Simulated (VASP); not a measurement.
The system is B2W.

```
CELL_PARAMETERS angstrom
3.02000 0.00000 0.00000
-1.51000 2.61540 0.00000
0.00000 0.00000 3.05000
ATOMIC_POSITIONS crystal
W 0.00000 0.00000 0.00000
B 0.66667 0.33333 0.50000
B 0.33333 0.66667 0.50000
```

```yaml
Program: VASP 6.6.1
Task: single point
Functional: PBE
Potentials_or_basis: VASP PAW PBE potentials, release 64 (W_sv, B)
Cutoff: 520 eV
k_mesh: 10 × 10 × 9
Occupations: fermi-dirac, width 0.05 eV
Spin: no spin polarisation
```

On this cell: pressure 38.5 GPa; largest force under 0.003 eV/Å; band gap on the k mesh none (metal or under the smearing width).

The same run follows on a disturbed copy (atoms moved at random, drawn with an rms of 0.05 Å):

```
W B
1.0
     3.02000    0.00000    0.00000
    -1.51000    2.61540    0.00000
     0.00000    0.00000    3.05000
W B
1 2
Direct
  0.00077 0.00275 0.99415
  0.65802 0.32904 0.50565
  0.33901 0.68483 0.49488
```

Problem. What does the disturbed cell give?

Solution. The energy (extrapolated to zero smearing) moves by +12.8 meV/atom; pressure 39.1 GPa; largest force 1.058 eV/Å; band gap on the k mesh none (metal or under the smearing width).

Forces on the atoms (eV/Å):
```
W   -0.097  0.037  0.384
B    0.175  0.954 -0.423
B   -0.078 -0.991  0.040
```

Stress tensor (GPa, compression positive):
```
33.84  0.09 -0.17
 0.09 33.51 -0.12
-0.17 -0.12 50.00
```

Caveats: the pressure on the cell as given is tens of GPa (some runs).

Timing: of two timed runs behind this (PBE single point; inputs of 3 atoms), the shorter took 30 s of wall time and the longer 2.8 min, on one MPI rank of AMD EPYC 7R13 (Zen 3). Launch command: `mpirun -np 1 vasp_std > vasp.out`. The hosts were shared with other jobs, which can slow a run.
